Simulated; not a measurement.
Calculated with an electronic-structure code: YSi2Pd2, settings compared

Launch command:

```bash
dft run input.yaml --threads 1 --pin off --max-ram 2560MiB --backend cpu --events-out ev --progress --plain --runs-dir out
```

Input:

```yaml
crystal:
  lattice:
    - [-2.0694624, 2.0694624, 4.93761186]
    - [2.0694624, -2.0694624, 4.93761186]
    - [2.0694624, 2.0694624, -4.93761186]
  atoms:
    - { symbol: "Y", position: [0.0, 0.0, 0.0] }
    - { symbol: Pd, position: [0.75, 0.25, 0.5] }
    - { symbol: Pd, position: [0.25, 0.75, 0.5] }
    - { symbol: Si, position: [0.375, 0.375, 0.0] }
    - { symbol: Si, position: [0.625, 0.625, 0.0] }
  symmetry: { tolerance: 0.0003 }
kpoints:
  mp_grid: { grid: [6, 6, 6], shift: [0, 0, 0] }
magnetization:
  spin_polarized: false
scf:
  occupations: { method: fermi_dirac }
hamiltonian:
  pseudopotentials: { kind: paw }
  xc: pbe
basis:
  ecutwfc: 420
output:
  forces: true
  stress: true
  eigenvalues: true
```

Origin of the cell: a database entry, scaled a little.

The smearing width isn't typed, so it takes its default of 0.1 eV.

Output of this run (shortened):

```
SCF iter   1: F=—  HF=-19070.655554 eV  Δρ=2.37e-3  dr2=3.58e-3
SCF iter   2: F=—  HF=-19070.656056 eV  Δρ=1.17e-3  dr2=8.43e-4
SCF iter   3: F=—  HF=-19070.656160 eV  Δρ=6.47e-4  dr2=3.33e-4
SCF iter   4: F=—  HF=-19070.656160 eV  Δρ=1.24e-4  dr2=2.18e-5
SCF iter   5: F=—  HF=-19070.656161 eV  Δρ=3.33e-5  dr2=7.56e-7
SCF iter   6: F=-19070.656161 eV  HF=-19070.656161 eV  Δρ=7.20e-6  dr2=5.46e-8
SCF 1 converged in 6 iterations: F = -19070.656161 eV  dr2 = 5.46e-8
SCF converged after 6 iterations
Free energy (F): -19070.656161 eV
Harris-Foulkes:  -19070.656161 eV  (|F-HF|=2.53e-8)
Internal energy: -19070.581908 eV  (E = F + TS)
E sigma→0 (E₀):  -19070.619035 eV
Entropy (-TS):   -0.074254 eV (-14.851 meV/atom)
Fermi energy:    14.510856 eV
--- Per-component energies (eV) ---
  E_band       = -506.041491
  E_kinetic    = 1421.001056
  E_local      = -6039.382940  (includes V_loc(G=0)·N_el)
  E_nonlocal   = 530.764127
  E_hartree    = 2510.720737
  E_xc         = -626.887436
  E_vxc        = -723.803130  (∫ρ·V_xc dr)
  E_paw        = -11350.399407  (= ΣΔE_a)
  E_vpaw       = -716.079354  (= ΣTr[D̂ρ^β])
  E_aug_tail   = 0.000363  (compensation charges beyond the density's cutoff)
  E_ewald      = -5516.398408
  E_smearing   = -0.074254  (= −TS)
  Σ components = -19070.656161   (vs F -19070.656161, Δ=0.00e0)
--- Forces (eV/Å), atoms counted from 1 ---
  atom   1  Y     -0.000000     0.000000    -0.000000
  atom   2  Pd     0.000000     0.000000    -0.000000
  atom   3  Pd    -0.000000     0.000000     0.000000
  atom   4  Si     0.000000    -0.000000     1.321891
  atom   5  Si    -0.000000    -0.000000    -1.321891
  max |Σ_I F_I| component: 2.08e-17 eV/Å
--- Stress (GPa, compression-positive) ---
        5.605901      -0.000000       0.000000
       -0.000000       5.605901      -0.000000
        0.000000      -0.000000       1.757582
  P = ⅓ Tr σ = 4.3231 GPa (43.231 kbar)
```

The same input was run again with these changes:

1. `kpoints.mp_grid.grid` [6, 6, 6] → [3, 3, 3]
2. `kpoints.mp_grid.grid` [6, 6, 6] → [5, 5, 5]; `kpoints.mp_grid.shift` [0, 0, 0] → [0.5, 0.5, 0.5]
3. `scf.occupations` { method: fermi_dirac } → { method: fermi_dirac, width: 2.0 }; `scf.max_iter` default → 100

| run | end | SCF iterations | P (GPa) | max force component (eV/Å) | moment (μB) | ΔE(σ→0) (meV/atom) |
| --- | --- | --- | --- | --- | --- | --- |
| base | converged | 6 | 4.32 | 1.322 | – | 0 |
| 1 | converged | 7 | 4.00 | 1.359 | – | 18.72 |
| 2 | converged | 7 | 4.35 | 1.433 | – | 7.43 |
| 3 | converged | 8 | 34.68 | 2.472 | – | 185.54 |

Energies are compared only where functional, datasets, charge and starting cell are the same.

Not properties of the system: run 1 (too coarse or loose: `kpoints.mp_grid.grid` = [3, 3, 3]), run 2 (too coarse or loose: `kpoints.mp_grid.grid` = [5, 5, 5]), run 3 (a smearing of electronvolts).

Caveats of the base run: no moments, though an odd count or open d shells may carry them; the k mesh is coarse if the cell is a metal.

Run 3: wide smearing.

Time of the base run: 2.1 s on 1 thread of Intel(R) Xeon(R) 6975P-C (Granite Rapids), on a shared host, peak memory 0.47 GiB, from the program's own first density.
